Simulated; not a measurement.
A plane-wave DFT run (scalar-relativistic PAW potentials unless the input names others): input and command.

```yaml
crystal:
  lattice:
    - [5.5367110842, 0.0, 0.0]
    - [-2.7683555421, 4.7949324523, 0.0]
    - [0.0, 0.0, 4.413033324]
  atoms:
    - { symbol: Mo, position: [0.3333333333, 0.6666666667, 0.25] }
    - { symbol: Mo, position: [0.6666666667, 0.3333333333, 0.75] }
    - { symbol: Ir, position: [0.8335945305, 0.6671890611, 0.25] }
    - { symbol: Ir, position: [0.1664054695, 0.8335945305, 0.75] }
    - { symbol: Ir, position: [0.3328109389, 0.1664054695, 0.25] }
    - { symbol: Ir, position: [0.1664054695, 0.3328109389, 0.75] }
    - { symbol: Ir, position: [0.8335945305, 0.1664054695, 0.25] }
    - { symbol: Ir, position: [0.6671890611, 0.8335945305, 0.75] }
basis:
  ecutwfc: 420
kpoints:
  mp_grid: { grid: [12, 12, 8] }
hamiltonian:
  xc: pbe
  pseudopotentials: { kind: nc }
scf:
  occupations: { method: gaussian, width: 0.1 }
  max_iter: 80
output:
  forces: true
  eigenvalues: true
  stress: true
magnetization:
  spin_polarized: true
  spin_orbit: true
```

```bash
dft run input.yaml --threads 1 --pin off --max-ram 2560MiB --backend cpu --events-out ev --progress --plain --runs-dir out
```

Question: What is wrong with this input?

Answer: The program refuses it, because of spin-orbit coupling on scalar files and without noncollinear: true (magnetization: not typed → {"spin_polarized": true, "spin_orbit": true}; hamiltonian.pseudopotentials: not typed → {"kind": "nc"}). Without those keys it is accepted.

Abridged log:
```
Error: 2 input errors — fix all and re-run
  1. inconsistent input (magnetization.spin_orbit, magnetization.noncollinear): true requires noncollinear: true — spin–orbit coupling acts on 2-spinor wavefunctions; set both flags
  2. inconsistent input (magnetization.spin_orbit, hamiltonian.pseudopotentials.kind): true requires a fully-relativistic hamiltonian.pseudopotentials.kind (nc_fr or paw_fr), or kind: all_electron without datasets and paw, which then solves Dirac's equation on LAPW. paw_fr resolves this project's PAW files (source: dft) by j as it reads them
```